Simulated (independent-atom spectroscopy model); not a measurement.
CoO₂: microprobe k-ratios

Material: CoO₂, density 5.168 g/cm³ (from a cell in the Crystallography Open Database). k-ratios are calculated against notional pure-element standards by Monte Carlo with 8000 tracks; absorption is included, secondary fluorescence is not, and H to Be give no line. Absorption of lines under 1 keV comes from tables that are poor there, so their k-ratios are uncertain by tens of per cent; lines near an edge of the matrix are ill-defined too.

Input settings:

```yaml
task: "epma"
elements: ["Co", "O"]
counts: [1, 2]
density: 5.168   # g/cm^3
beam_energy: 20.0   # keV
take_off_angle: 40   # deg
```

Beam 20 keV at normal incidence, take-off angle 40°.

```
 line  mass share (%)  k-ratio  k / mass fraction  escaping fraction  mean depth (nm)
Co Kα            64.8    0.596               0.92               0.98              450
 O Kα            35.2    0.245               0.70               0.32              610
```

Run: 0.63 s of CPU time on 1 thread of Intel(R) Xeon(R) Processor @ 2.60GHz (shared host), peak memory 0.87 GiB. The time includes the standards where they had not yet been cached.
